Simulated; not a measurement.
**Varying the input for CaRuO3**

The reference input for the program (plane-wave DFT with PAW):

```yaml
crystal:
  lattice:
    - [3.929544, 0.0, 0.0]
    - [0.0, 3.929544, 0.0]
    - [0.0, 0.0, 3.929544]
  atoms:
    - { symbol: Ca, position: [0.0, 0.0, 0.0] }
    - { symbol: Ru, position: [0.5, 0.5, 0.5], spin: 1.0 }
    - { symbol: O, position: [0.5, 0.0, 0.5] }
    - { symbol: O, position: [0.0, 0.5, 0.5] }
    - { symbol: O, position: [0.5, 0.5, 0.0], spin: 1.0 }
basis:
  ecutwfc: 420
kpoints:
  mp_grid: { grid: [4, 4, 4] }
hamiltonian:
  xc: pbe
scf:
  occupations: { method: gaussian, width: 0.1 }
  lower_state_search: "off"
output:
  forces: true
  stress: true
  eigenvalues: true
  populations: true
magnetization:
  spin_polarized: true
```

Command:

```bash
dft run input.yaml --threads 1 --pin off --max-ram 1331MiB --backend cpu --events-out ev --progress --plain --runs-dir out
```

The run converges in 16 SCF iterations on 18 irreducible k-points: pressure -2.87 GPa, no gap, cell moment 0.62 μB.

Settings here are deliberately varied, not converged. Each trial's input is given as a difference from the reference's; energies are extrapolated to zero smearing where there is one, and pressure is positive in compression. Charged cells sit in a uniform background, and their pressures hang on that convention.

Trial 1:

```diff
 crystal:
   atoms:
-    - { symbol: Ru, position: [0.5, 0.5, 0.5], spin: 1.0 }
+    - { symbol: Ru, position: [0.5, 0.5, 0.5], spin: 0.4 }
-    - { symbol: O, position: [0.5, 0.5, 0.0], spin: 1.0 }
+    - { symbol: O, position: [0.5, 0.5, 0.0] }
 kpoints:
-  mp_grid: { grid: [4, 4, 4] }
+  mp_grid: { grid: [4, 3, 1] }
```

The run converges in 14 SCF iterations on 6 irreducible k-points: energy 592 meV per atom above the reference, pressure -1.32 GPa, no gap, cell moment 1.33 μB. It warns that the mesh lowers the symmetry.

Trial 2:

```diff
 crystal:
   atoms:
-    - { symbol: Ru, position: [0.5, 0.5, 0.5], spin: 1.0 }
+    - { symbol: Ru, position: [0.5, 0.5, 0.5], spin: 0.4 }
-    - { symbol: O, position: [0.5, 0.5, 0.0], spin: 1.0 }
+    - { symbol: O, position: [0.5, 0.5, 0.0] }
+total_charge: 0.5
 kpoints:
-  mp_grid: { grid: [4, 4, 4] }
+  mp_grid: { grid: [1, 1, 1], shift: [0.5, 0.5, 0.5] }
 scf:
+  eigensolver: { kind: davidson }
+  max_iter: 76
+accuracy: low
```

The run converges in 15 SCF iterations on 1 irreducible k-point: pressure 10.88 GPa (with the neutralising background of the charged cell), no gap, cell moment 2.50 μB. It warns that the state wasn't tested for a lower one.

Trial 3:

```diff
 crystal:
   atoms:
-    - { symbol: Ru, position: [0.5, 0.5, 0.5], spin: 1.0 }
+    - { symbol: Ru, position: [0.5, 0.5, 0.5], spin: 0.4 }
-    - { symbol: O, position: [0.5, 0.5, 0.0], spin: 1.0 }
+    - { symbol: O, position: [0.5, 0.5, 0.0] }
 basis:
-  ecutwfc: 420
+  ecutwfc: 240
 hamiltonian:
-  xc: pbe
+  xc: revpbe
 scf:
-  occupations: { method: gaussian, width: 0.1 }
+  occupations: { method: fermi_dirac, width: 0.017 }
```

The run converges in 15 SCF iterations on 10 irreducible k-points: pressure -4.70 GPa (unreliable at so low a cutoff), no gap, cell moment 0.62 μB. It warns that the cutoff lies under the recommended one, 420 eV for these potentials.

Wall-clock times with 5 atoms in the input: revPBE single point, 5 s; PBE single point (3 runs), 5.3 to 16 s each. They ran on one thread (processor not recorded). The times give a sense of scale, and aren't a controlled comparison. The program was a development build.
